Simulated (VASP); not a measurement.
**Si18N23 (a cell with a defect): electric field gradients with PBE**

Si18N23 (a cell with a defect):

```
CELL_PARAMETERS angstrom
7.60440 0.00000 0.00000
-3.80220 6.58560 0.00000
0.00000 0.00000 8.71890
ATOMIC_POSITIONS crystal
Si 0.76848 0.17456 0.08333
Si 0.76848 0.17456 0.41667
Si 0.76848 0.17456 0.75000
Si 0.59392 0.76848 0.25000
Si 0.59392 0.76848 0.58333
Si 0.59392 0.76848 0.91667
Si 0.82544 0.59392 0.08333
Si 0.82544 0.59392 0.41667
Si 0.82544 0.59392 0.75000
Si 0.23152 0.82544 0.25000
Si 0.23152 0.82544 0.58333
Si 0.23152 0.82544 0.91667
Si 0.40608 0.23152 0.08333
Si 0.40608 0.23152 0.41667
Si 0.40608 0.23152 0.75000
Si 0.17456 0.40608 0.25000
Si 0.17456 0.40608 0.58333
Si 0.17456 0.40608 0.91667
N 0.03050 0.33024 0.41667
N 0.03050 0.33024 0.75000
N 0.70026 0.03050 0.25000
N 0.70026 0.03050 0.58333
N 0.70026 0.03050 0.91667
N 0.66976 0.70026 0.08333
N 0.66976 0.70026 0.41667
N 0.66976 0.70026 0.75000
N 0.96950 0.66976 0.25000
N 0.96950 0.66976 0.58333
N 0.96950 0.66976 0.91667
N 0.29974 0.96950 0.08333
N 0.29974 0.96950 0.41667
N 0.29974 0.96950 0.75000
N 0.33024 0.29974 0.25000
N 0.33024 0.29974 0.58333
N 0.33024 0.29974 0.91667
N 0.66667 0.33333 0.08333
N 0.66667 0.33333 0.41667
N 0.66667 0.33333 0.75000
N 0.33333 0.66667 0.25000
N 0.33333 0.66667 0.58333
N 0.33333 0.66667 0.91667
```

The cell isn't the ideal one: N vacancy, charge +3, host positions.

```
Program                : VASP 6.6.1
Task                   : electric field gradients
Functional             : PBE
Potentials or basis    : VASP PAW PBE potentials, release 64 (Si, N)
Cutoff                 : 520 eV
k mesh                 : 3 × 3 × 2
Occupations            : fermi-dirac, width 0.01 eV
Spin                   : no spin polarisation
Dipole correction      : no
Charge                 : 3
Further INCAR settings : LREAL = Auto; ALGO = Fast; EDIFF = 1e-08; NBANDS = 120; NELECT = 184.0
```

```json
{"Largest force": "1.020 eV/Å", "Band gap on the k mesh": "none (metal or under the smearing width)"}
```

Forces on the atoms (eV/Å):
```
Si  -0.300 -0.573  0.000
Si   0.158 -0.150  0.237
Si   0.158 -0.150 -0.237
Si   0.742 -0.276 -0.220
Si   0.366  0.050  0.000
Si   0.742 -0.276  0.220
Si  -0.233  0.789  0.000
Si   0.052  0.417  0.006
Si   0.052  0.417 -0.006
Si  -0.484  0.374 -0.066
Si  -0.271  0.240  0.000
Si  -0.484  0.374  0.066
Si  -0.242 -0.505  0.000
Si  -0.301 -0.293  0.257
Si  -0.301 -0.293 -0.257
Si   0.219 -0.030  0.055
Si   0.239 -0.096  0.000
Si   0.219 -0.030 -0.055
N   -0.196 -0.027 -0.326
N   -0.196 -0.027  0.326
N    0.196  0.548 -0.397
N   -0.096  0.101  0.000
N    0.196  0.548  0.397
N   -0.153 -0.035  0.000
N   -0.167 -0.026 -0.027
N   -0.167 -0.026  0.027
N    0.185 -0.335 -0.129
N    0.000 -0.157  0.000
N    0.185 -0.335  0.129
N    0.126  0.056  0.000
N    0.158 -0.037 -0.036
N    0.158 -0.037  0.036
N   -0.416  0.111 -0.537
N    0.022  0.091  0.000
N   -0.416  0.111  0.537
N    0.983  0.272  0.000
N   -0.054 -0.036 -0.066
N   -0.054 -0.036  0.066
N   -0.310 -0.344 -0.183
N   -0.004 -0.027  0.000
N   -0.310 -0.344  0.183
```

Levels at points of the mesh, in eV from the Fermi level:
| k point | band 90 | band 91 | band 92 | band 93 | band 94 | band 95 |
| --- | --- | --- | --- | --- | --- | --- |
| (0.00, 0.00, 0.00) | -0.10 | -0.01 | 0.12 | 0.18 | 2.92 | 3.05 |
| (0.00, 0.00, 0.50) | -0.75 | -0.42 | 0.26 | 0.39 | 2.36 | 3.05 |

Electric field gradients, principal values (V/Å²):
```csv
atom,Vxx,Vyy,Vzz
1 Si,-27.899,-32.052,59.952
2 Si,-3.850,-5.629,9.478
3 Si,-3.850,-5.629,9.478
4 Si,-2.893,-7.756,10.649
5 Si,-3.982,-5.196,9.179
6 Si,-2.893,-7.756,10.649
7 Si,-2.198,-4.680,6.878
8 Si,-3.370,-5.149,8.518
9 Si,-3.370,-5.149,8.518
10 Si,-2.481,-5.542,8.023
11 Si,-3.860,-4.774,8.634
12 Si,-2.481,-5.542,8.023
13 Si,0.597,5.005,-5.602
14 Si,-3.047,-5.630,8.678
15 Si,-3.047,-5.630,8.678
16 Si,-17.721,-29.447,47.168
17 Si,-1.682,-6.072,7.755
18 Si,-17.721,-29.447,47.168
19 N,10.560,29.594,-40.155
20 N,10.560,29.596,-40.155
21 N,10.198,27.414,-37.612
22 N,13.350,19.069,-32.419
23 N,10.198,27.414,-37.612
24 N,16.913,20.574,-37.487
25 N,14.607,17.580,-32.187
26 N,14.607,17.581,-32.188
27 N,13.540,19.027,-32.567
28 N,13.218,17.345,-30.563
29 N,13.541,19.026,-32.567
30 N,17.370,20.411,-37.781
31 N,14.041,17.495,-31.536
32 N,14.040,17.496,-31.537
33 N,13.703,26.956,-40.660
34 N,13.543,18.988,-32.531
35 N,13.703,26.956,-40.659
36 N,4.165,27.751,-31.915
37 N,6.931,9.040,-15.970
38 N,6.930,9.039,-15.969
39 N,4.457,23.148,-27.604
40 N,7.502,8.675,-16.177
41 N,4.458,23.148,-27.606
```

Run time: 24 min on 1 thread of Intel(R) Xeon(R) Platinum 8488C (Sapphire Rapids), with other jobs on the host, peak memory 0.72 GiB.

Caveat: the k mesh is coarse (spacing up to 0.36 Å⁻¹), so the values aren't converged; the cell carries a net charge on a neutralising background, which shifts energy and pressure; the cell is charged against a uniform background, so pressure and absolute levels hang on convention.
